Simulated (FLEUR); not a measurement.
# InTe (Fm-3m) in FLEUR: further runs

One crystal, InTe, is run at these levels: PBE; tasks: equation of state.

All numbers are computed with FLEUR MaX-R8.1 (later development tree); they aren't measurements. Logs are shortened: lines on timing, memory, paths and dates and some standing lists are left out, and cuts for length are marked.

## Step 1: The structure

It takes space group Fm-3m (No. 225, cubic). The conventional cell has a = 6.160 Å, b = 6.160 Å, c = 6.160 Å, α = 90.00°, β = 90.00°, γ = 90.00°. Te (site symmetry m-3m) has 6 In at 3.08 Å as nearest neighbours. In (site symmetry m-3m) has 6 Te at 3.08 Å as nearest neighbours.

## Step 2: Equation of state, PBE, 27.47 Å³/atom (volume scaled by 0.94)

inp.xml reads:

```xml
<?xml version="1.0" encoding="UTF-8" standalone="no"?>
<fleurInput fleurInputVersion="0.39">
   <comment>
      InTe                                                                                                
   </comment>
   <calculationSetup>
      <cutoffs Kmax="4.1" Gmax="12.7" GmaxXC="12.7" numbands="0"/>
      <scfLoop itmax="60" minDistance="0.00001" maxIterBroyd="15" imix="Anderson" alpha="0.05" precondParam="0.0" spinf="2.0" sdNocoIR="T"/>
      <coreElectrons ctail="T" frcor="F" kcrel="0" coretail_lmax="0"/>
      <xcFunctional name="pbe" relativisticCorrections="F"/>
      <magnetism jspins="1"/>
      <soc l_soc="F" theta="0.0" phi="0.0" spav="F"/>
      <expertModes spex="0" secvar="F"/>
      <geometryOptimization l_f="F" forcealpha="1.0" forcemix="BFGS" epsdisp="0.0005" epsforce="0.0002"/>
      <ldaU l_linMix="F" mixParam="0.05" spinf="1.0"/>
   </calculationSetup>
   <cell>
      <bzIntegration valenceElectrons="43.0" mode="hist" fermiSmearingEnergy="0.00183747">
         <kPointListSelection listName="default-1"/>
         <!-- k-points included here -->
         <xi:include xmlns:xi="http://www.w3.org/2001/XInclude" href="kpts.xml"> </xi:include>
      </bzIntegration>
      <!-- symmetry operations included here -->
      <xi:include xmlns:xi="http://www.w3.org/2001/XInclude" href="sym.xml"> </xi:include>
      <bulkLattice scale="0.9795861087">
         <bravaisMatrix>
            <row-1>    0.0000000000000000     5.8203564637679994     5.8203564637679994</row-1>
            <row-2>    5.8203564637679994     0.0000000000000000     5.8203564637679994</row-2>
            <row-3>    5.8203564637679994     5.8203564637679994     0.0000000000000000</row-3>
         </bravaisMatrix>
      </bulkLattice>
   </cell>
   <atomSpecies>
      <species name="Tellurium (Te)" element="Te" atomicNumber="52">
         <mtSphere radius="2.61" gridPoints="879" logIncrement="0.015"/>
         <atomicCutoffs lmax="11" lnonsphr="8"/>
         <electronConfig flipSpins="F">
            <coreConfig>(1s1/2) (2s1/2) (2p1/2) (2p3/2) (3s1/2) (3p1/2) (3p3/2) (4s1/2) (3d3/2) (3d5/2)</coreConfig>
            <valenceConfig>(4p1/2) (4p3/2) (5s1/2) (4d3/2) (4d5/2) (5p1/2) (5p3/2)</valenceConfig>
            <stateOccupation state="(5p1/2)" spinUp="0.666667" spinDown="0.666667"/>
            <stateOccupation state="(5p3/2)" spinUp="1.333333" spinDown="1.333333"/>
         </electronConfig>
         <energyParameters s="5" p="5" d="5" f="4"/>
         <lo type="SCLO" l="1" n="4" eDeriv="0"/>
         <lo type="SCLO" l="1" n="4" eDeriv="1"/>
         <lo type="SCLO" l="2" n="4" eDeriv="0"/>
         <lo type="SCLO" l="2" n="4" eDeriv="1"/>
         <lo type="SCLO" l="0" n="5" eDeriv="2"/>
         <lo type="SCLO" l="3" n="4" eDeriv="2"/>
      </species>
      <species name="Indium (In)" element="In" atomicNumber="49">
         <mtSphere radius="2.61" gridPoints="879" logIncrement="0.015"/>
         <atomicCutoffs lmax="11" lnonsphr="8"/>
         <electronConfig flipSpins="F">
            <coreConfig>(1s1/2) (2s1/2) (2p1/2) (2p3/2) (3s1/2) (3p1/2) (3p3/2) (3d3/2) (3d5/2)</coreConfig>
            <valenceConfig>(4s1/2) (4p1/2) (4p3/2) (5s1/2) (4d3/2) (4d5/2) (5p1/2) (5p3/2)</valenceConfig>
            <stateOccupation state="(5p1/2)" spinUp="0.166667" spinDown="0.166667"/>
            <stateOccupation state="(5p3/2)" spinUp="0.333333" spinDown="0.333333"/>
         </electronConfig>
         <energyParameters s="5" p="5" d="4" f="4"/>
         <lo type="SCLO" l="0" n="4" eDeriv="0"/>
         <lo type="SCLO" l="1" n="4" eDeriv="0"/>
         <lo type="SCLO" l="1" n="4" eDeriv="1"/>
         <lo type="SCLO" l="2" n="4" eDeriv="2"/>
         <lo type="SCLO" l="3" n="4" eDeriv="2"/>
      </species>
   </atomSpecies>
   <atomGroups>
      <atomGroup species="Tellurium (Te)">
         <relPos label="                   1">1.000/2.000 1.000/2.000 1.000/2.000</relPos>
         <force calculate="T" relaxXYZ="TTT"/>
      </atomGroup>
      <atomGroup species="Indium (In)">
         <relPos label="                   2">.0000000000 .0000000000 .0000000000</relPos>
         <force calculate="T" relaxXYZ="TTT"/>
      </atomGroup>
   </atomGroups>
   <output dos="F" band="F" slice="F">
      <checks vchk="F" cdinf="F"/>
      <bandDOS minEnergy="-.5*Htr" maxEnergy="0.5*Htr" sigma="0.015" storeEVData="T"/>
      <vacuumDOS vacdos="F" integ="F" star="F" nstars="0" locx1="0.0" locy1="0.0" locx2="0.0" locy2="0.0" nstm="0" tworkf="0.0"/>
      <unfoldingBand unfoldBand="F" supercellX="1" supercellY="1" supercellZ="1"/>
      <plotting iplot="0" polar="F">
         <plot TwoD="T" vec1="  1.0  0.0  0.0" vec2="  0.0  1.0  0.0" vec3="  0.0  0.0  1.0" zero="  0.0  0.0  0.0" file="plot"/>
      </plotting>
      <chargeDensitySlicing numkpt="0" minEigenval="0.0" maxEigenval="0.0" nnne="0" pallst="F"/>
      <specialOutput eonly="F"/>
      <moessbauerParams electricFieldGradient="T" isomerShift="T" coreHyperfine="T" valenceHyperfine="T"/>
      <magneticCircularDichroism mcd="F" energyLo="-10.0" energyUp="0.0"/>
   </output>
  <!-- We include the file relax.xml here to enable relaxations (see documentation) -->
  <xi:include xmlns:xi="http://www.w3.org/2001/XInclude" href="relax.xml"> <xi:fallback/> </xi:include>
</fleurInput>
```

Potentials or basis: all-electron, FLAPW.

Started as:

```bash
inpgen -f crystal.txt -profile fastHighL
# inp.xml edited to the form shown
fleur_MPI
```

Standard output:

```text
Welcome to FLEUR        (www.flapw.de)
      MaX-Release 8.1          (www.max-centre.eu)

 ========== k-point set info ==========
 Selected k-point list: default-1
 k-point list type: mesh
 8 x 8 x 8
 Number of k points: 29

 ------------Calculation Setup---------------------------
 Number of MPI-tasks      :            1
 Number of PE/node        :            1
 Number of OMP-threads    :            1
 Most efficient MPI parallelization for:
           1          29
 Additional eigenvalue parallelization possible
 Number of basis functions:          529
 Approximate size of matrices (H+S) per k-point:         0.004 GB
 --------------------------------------------------------
 Iteration:     1   Distance:       4.92587423 me/bohr^3
 Iteration:     2   Distance:       4.60876121 me/bohr^3
 Iteration:     3   Distance:       2.06791656 me/bohr^3
 Iteration:     4   Distance:       0.56947985 me/bohr^3
 Iteration:     5   Distance:       0.49356253 me/bohr^3
 Iteration:     6   Distance:       0.05570238 me/bohr^3
 Iteration:     7   Distance:       0.02263044 me/bohr^3
 Iteration:     8   Distance:       0.00905151 me/bohr^3
 Iteration:     9   Distance:       0.00244690 me/bohr^3
 Iteration:    10   Distance:       0.00130871 me/bohr^3
 Iteration:    11   Distance:       0.00033519 me/bohr^3
 Iteration:    12   Distance:       0.00003588 me/bohr^3
 Iteration:    13   Distance:       0.00002948 me/bohr^3
 Iteration:    14   Distance:       0.00000463 me/bohr^3

 ********************************************************************
 Run finished successfully
 Stop message:
   all done
 ********************************************************************
```

out.xml (last iteration):

```text
<iteration numberForCurrentRun="   14" overallNumber="   14">
         <energyParameters units="Htr">
            <atomicEP atomType="1" spin="1" branch="5s" branchLowest="-5.59" branchHighest="0.38" value="-0.1527666224"/>
            <atomicEP atomType="1" spin="1" branch="5p" branchLowest="-3.75" branchHighest="1.02" value="0.1382217061"/>
            <atomicEP atomType="1" spin="1" branch="5d" branchLowest="-1.07" branchHighest="2.14" value="0.3783283820"/>
            <atomicEP atomType="1" spin="1" branch="4f" branchLowest="-9.99" branchHighest="1.58" value="0.5355831411"/>
            <loAtomicEP atomType="1" spin="1" branch="4p" branchLowest="-29.06" branchHighest="-3.75" value="-3.7616523327"/>
            <loAtomicEP atomType="1" spin="1" branch="4p" branchLowest="-29.06" branchHighest="-3.75" value="-3.7616523327"/>
            <loAtomicEP atomType="1" spin="1" branch="4d" branchLowest="-20.11" branchHighest="-1.07" value="-1.0771056969"/>
            <loAtomicEP atomType="1" spin="1" branch="4d" branchLowest="-20.11" branchHighest="-1.07" value="-1.0771056969"/>
            <loAtomicEP atomType="1" spin="1" branch="5s" branchLowest="-5.59" branchHighest="0.38" value="-0.1527666224"/>
            <loAtomicEP atomType="1" spin="1" branch="4f" branchLowest="-9.99" branchHighest="1.58" value="0.5355826067"/>
            <atomicEP atomType="2" spin="1" branch="5s" branchLowest="-3.97" branchHighest="0.93" value="0.0695567835"/>
            <atomicEP atomType="2" spin="1" branch="5p" branchLowest="-2.44" branchHighest="1.55" value="0.2569642797"/>
            <atomicEP atomType="2" spin="1" branch="4d" branchLowest="-15.46" branchHighest="-0.20" value="-0.2453567713"/>
            <atomicEP atomType="2" spin="1" branch="4f" branchLowest="-9.99" branchHighest="1.96" value="0.5901996677"/>
            <loAtomicEP atomType="2" spin="1" branch="4s" branchLowest="-28.53" branchHighest="-3.97" value="-3.9659948799"/>
            <loAtomicEP atomType="2" spin="1" branch="4p" branchLowest="-23.40" branchHighest="-2.44" value="-2.4472475086"/>
            <loAtomicEP atomType="2" spin="1" branch="4p" branchLowest="-23.40" branchHighest="-2.44" value="-2.4472475086"/>
            <loAtomicEP atomType="2" spin="1" branch="4d" branchLowest="-15.46" branchHighest="-0.20" value="-0.2558023219"/>
            <loAtomicEP atomType="2" spin="1" branch="4f" branchLowest="-9.99" branchHighest="1.96" value="0.5902008753"/>
         </energyParameters>
         <eigenvalues>
            <eigenvaluesAt spin="1" ikpt="1" k_x="0.00000000" k_y="0.00000000" k_z="0.00000000">
                      -3.9659934890       -3.7500980839       -3.7500980839       -3.7500980839       -2.4400521885
                      -2.4400521885       -2.4400521885       -1.0803335904       -1.0803335904       -1.0801607290
                      -1.0801607290       -1.0801607290       -0.2584791000       -0.2584791000       -0.2574890729
                      -0.2574890729       -0.2574890729       -0.1942555792        0.2156907060        0.2218479193
                       0.2218479193        0.2218479193        0.4875130687        0.4875130687        0.4875130687
                       0.4889816252        0.4889816252        0.4889816252        0.5450579993        0.5893157970
                       0.5893157970        0.6694707402        0.9997110284
            </eigenvaluesAt>
            <eigenvaluesAt spin="1" ikpt="2" k_x="0.00000000" k_y="0.00000000" k_z="0.12500000">
                      -3.9659934837       -3.7500981420       -3.7500980984       -3.7500980984       -2.4400529162
                      -2.4400523420       -2.4400523420       -1.0803314766       -1.0803314766       -1.0801586363
                      -1.0801549442       -1.0801549442       -0.2586890465       -0.2586890465       -0.2575018306
                      -0.2573354598       -0.2573354598       -0.1889904007        0.1513828119        0.2227112498
                       0.2227112498        0.2780622869        0.4453056625        0.4510290295        0.4510290295
                       0.4945973373        0.5045900183        0.5045900183        0.5958033572        0.6341919023
                       0.6341919023        0.7045783734        0.9518562670
[... 4 lines left out ...]
                      -1.0801372282       -1.0801372282       -0.2592581603       -0.2592581603       -0.2575504905
                      -0.2568921966       -0.2568921966       -0.1743113352        0.0869526195        0.2256425716
                       0.2256425716        0.3145125997        0.4032822719        0.4032822719        0.4070776725
[... 41 lines left out ...]
            <state n="3" l="0" j="0.5" energy="-28.5275187738" weight="1.0000000000"/>
            <state n="3" l="1" j="0.5" energy="-24.3741105837" weight="1.0000000000"/>
            <state n="3" l="1" j="1.5" energy="-22.9741980326" weight="2.0000000000"/>
            <state n="3" l="2" j="1.5" energy="-15.6307957909" weight="2.0000000000"/>
            <state n="3" l="2" j="2.5" energy="-15.3439821168" weight="3.0000000000"/>
         </coreStates>
         <allElectronCharges>
            <spinDependentCharge spin="1" total="101.0000000" interstitial="3.5912973" mtSpheres="97.4087027"/>
            <totalCharge value="100.9999999968"/>
         </allElectronCharges>
         <moessbauerParams unitsHFF="kG" unitsIS="e/bohr^3" unitsEFG="Htr/bohr^2">
            <coreIsomerShift atomType="1" isTotal="232178.44119">
               <shell n="1" l="0" isomerShift="201660.43519"/>
               <shell n="2" l="0" isomerShift="24008.82427"/>
               <shell n="2" l="1" isomerShift="632.51274"/>
               <shell n="3" l="0" isomerShift="4745.12062"/>
               <shell n="3" l="1" isomerShift="135.56075"/>
               <shell n="4" l="0" isomerShift="995.98758"/>
               <shell n="3" l="2" isomerShift="0.00003"/>
            </coreIsomerShift>
            <coreIsomerShift atomType="2" isTotal="176974.27564">
               <shell n="1" l="0" isomerShift="154984.00494"/>
               <shell n="2" l="0" isomerShift="18021.18956"/>
               <shell n="2" l="1" isomerShift="414.36997"/>
               <shell n="3" l="0" isomerShift="3468.79244"/>
               <shell n="3" l="1" isomerShift="85.91870"/>
               <shell n="3" l="2" isomerShift="0.00001"/>
            </coreIsomerShift>
            <isomerShift atomType="1" nucleusRadius="0.0001189" averageDensity="232296.29247"/>
            <isomerShift atomType="2" nucleusRadius="0.0001148" averageDensity="177708.16387"/>
            <electricFieldGradient atomType="1" VXX="0.00000" VYY="0.00000" VZZ="0.00000" asymParam="0.00000">
            </electricFieldGradient>
            <electricFieldGradient atomType="2" VXX="0.00000" VYY="0.00000" VZZ="0.00000" asymParam="0.00000">
            </electricFieldGradient>
         </moessbauerParams>
         <totalEnergy                                    value="   -12680.1188340058" units="Htr">
            <sumOfEigenvalues                            value="    -7664.6415914152">
               <coreElectrons value="-7606.9732110289"/>
               <valenceElectrons value="-57.6683803864"/>
            </sumOfEigenvalues>
            <densityCoulombPotentialIntegral value="-20593.7746986109"/>
            <densityEffectivePotentialIntegral value="-21032.6280814542"/>
            <chargeDenXCDenIntegral value="-336.2585922320"/>
            <FockExchangeEnergyValence value="0.0000000000"/>
            <FockExchangeEnergyCore value="0.0000000000"/>
            <atomTypeDependentContributions atomType="1">
               <electronNucleiInteractionDifferentMTs value="8240.8422900951"/>
               <MadelungTerm value="-25.5789161944"/>
            </atomTypeDependentContributions>
            <atomTypeDependentContributions atomType="2">
               <electronNucleiInteractionDifferentMTs value="7127.2255273730"/>
               <MadelungTerm value="-21.3126488449"/>
            </atomTypeDependentContributions>
            <tkbTimesEntropy value="0.0003699902"/>
            <freeEnergy value="-12680.1192039961"/>
            <extrapolationTo0K value="-12680.1190190009"/>
         </totalEnergy>
         <densityConvergence units="me/bohr^3">
            <chargeDensity spin="1" distance="0.0000046276"/>
         </densityConvergence>
      </iteration>
```

It took 41 s on 1 thread of Arm Neoverse V2, shared host; peak memory 0.07 GiB.

What came out:

```yaml
Free_energy: -345043.6213 eV
Band_gap_on_the_k_mesh: none (metal or under the smearing width)
Valence_electrons_inside_the_program's_atomic_spheres: Te 20.05; In 19.36 (radii Te 2.61, In 2.61 bohr)
```

## Step 3: Equation of state, PBE, 28.05 Å³/atom (volume scaled by 0.96)

Changes to inp.xml since step 2:

```diff
@@ -24,3 +24,3 @@
       <xi:include xmlns:xi="http://www.w3.org/2001/XInclude" href="sym.xml"> </xi:include>
-      <bulkLattice scale="0.9795861087">
+      <bulkLattice scale="0.9864848297">
          <bravaisMatrix>
```

Potentials or basis: all-electron, FLAPW.

Started as:

```bash
inpgen -f crystal.txt -profile fastHighL
# inp.xml edited to the form shown
fleur_MPI
```

Run time: 42 s. Hardware: 1 thread of Arm Neoverse V2, shared host; peak memory 0.07 GiB.

The run converged. Its results:

| Item | Value |
| --- | --- |
| Free energy | -345043.6664 eV |
| Band gap on the k mesh | none (metal or under the smearing width) |
| Valence electrons inside the program's atomic spheres | Te 20.03; In 19.34 (radii Te 2.61, In 2.61 bohr) |

## Step 4: Equation of state, PBE, 28.63 Å³/atom (volume scaled by 0.98)

Changes to inp.xml since step 3:

```diff
@@ -24,3 +24,3 @@
       <xi:include xmlns:xi="http://www.w3.org/2001/XInclude" href="sym.xml"> </xi:include>
-      <bulkLattice scale="0.9864848297">
+      <bulkLattice scale="0.9932883884">
          <bravaisMatrix>
```

Started as:

```bash
inpgen -f crystal.txt -profile fastHighL
# inp.xml edited to the form shown
fleur_MPI
```

It took 42 s on 1 thread of Arm Neoverse V2, shared host; peak memory 0.07 GiB.

Results (log left out):

| Property | Result |
| --- | --- |
| Free energy | -345043.7015 eV |
| Band gap on the k mesh | none (metal or under the smearing width) |
| Valence electrons inside the program's atomic spheres | Te 20.02; In 19.32 (radii Te 2.61, In 2.61 bohr) |

## Step 5: Equation of state, PBE, 29.22 Å³/atom

Changes to inp.xml since step 4:

```diff
@@ -24,3 +24,3 @@
       <xi:include xmlns:xi="http://www.w3.org/2001/XInclude" href="sym.xml"> </xi:include>
-      <bulkLattice scale="0.9932883884">
+      <bulkLattice scale="1.0000000000">
          <bravaisMatrix>
```

Started as:

```bash
inpgen -f crystal.txt -profile fastHighL
# inp.xml edited to the form shown
fleur_MPI
```

Wall time 43 s (1 thread of Arm Neoverse V2, shared host); peak memory 0.07 GiB.

The run converged. Its results:

```yaml
Free_energy: -345043.7277 eV
Band_gap_on_the_k_mesh: none (metal or under the smearing width)
Valence_electrons_inside_the_program's_atomic_spheres: Te 20.00; In 19.30 (radii Te 2.61, In 2.61 bohr)
```

## Step 6: Equation of state, PBE, 29.80 Å³/atom (volume scaled by 1.02)

Changes to inp.xml since step 5:

```diff
@@ -24,3 +24,3 @@
       <xi:include xmlns:xi="http://www.w3.org/2001/XInclude" href="sym.xml"> </xi:include>
-      <bulkLattice scale="1.0000000000">
+      <bulkLattice scale="1.0066227096">
          <bravaisMatrix>
```

Potentials or basis: all-electron, FLAPW.

Started as:

```bash
inpgen -f crystal.txt -profile fastHighL
# inp.xml edited to the form shown
fleur_MPI
```

Wall time 46 s (1 thread of Arm Neoverse V2, shared host); peak memory 0.07 GiB.

It converged, with:

* Free energy: -345043.7461 eV
* Band gap on the k mesh: none (metal or under the smearing width)
* Valence electrons inside the program's atomic spheres: Te 19.99; In 19.29 (radii Te 2.61, In 2.61 bohr)

## Step 7: Equation of state, PBE, 30.39 Å³/atom (volume scaled by 1.04)

Changes to inp.xml since step 6:

```diff
@@ -24,3 +24,3 @@
       <xi:include xmlns:xi="http://www.w3.org/2001/XInclude" href="sym.xml"> </xi:include>
-      <bulkLattice scale="1.0066227096">
+      <bulkLattice scale="1.0131594038">
          <bravaisMatrix>
```

Started as:

```bash
inpgen -f crystal.txt -profile fastHighL
# inp.xml edited to the form shown
fleur_MPI
```

Run time: 47 s. Hardware: 1 thread of Arm Neoverse V2, shared host; peak memory 0.08 GiB.

The run converged. Its results:

* Free energy: -345043.7575 eV
* Band gap on the k mesh: none (metal or under the smearing width)
* Valence electrons inside the program's atomic spheres: Te 19.98; In 19.27 (radii Te 2.61, In 2.61 bohr)

## Step 8: Equation of state, PBE, 30.97 Å³/atom (volume scaled by 1.06)

Changes to inp.xml since step 7:

```diff
@@ -24,3 +24,3 @@
       <xi:include xmlns:xi="http://www.w3.org/2001/XInclude" href="sym.xml"> </xi:include>
-      <bulkLattice scale="1.0131594038">
+      <bulkLattice scale="1.0196128224">
          <bravaisMatrix>
```

Started as:

```bash
inpgen -f crystal.txt -profile fastHighL
# inp.xml edited to the form shown
fleur_MPI
```

It took 50 s on 1 thread of Arm Neoverse V2, shared host; peak memory 0.08 GiB.

It converged, with:

```yaml
Free_energy: -345043.7624 eV
Band_gap_on_the_k_mesh: none (metal or under the smearing width)
Valence_electrons_inside_the_program's_atomic_spheres: Te 19.97; In 19.26 (radii Te 2.61, In 2.61 bohr)
```

## Step 9: Equation of state, PBE

Potentials or basis: all-electron, FLAPW.

This step only gathers the single runs of the series.

Results:

```
Equilibrium volume : 31.20 Å³/atom (rough: see the caveat)
Bulk modulus       : 39 GPa (rough)
```

Energy against volume, from the lowest point:
```
volume (Å³/atom)  energy (meV/atom)
          27.465              70.57
          28.049              48.04
          28.634              30.50
          29.218              17.36
          29.802               8.18
          30.387               2.49
          30.971               0.00
```

Caveat: the minimum lies near or beyond the end of the volumes run. The run has no spin-orbit coupling, so splittings on Te are missing.
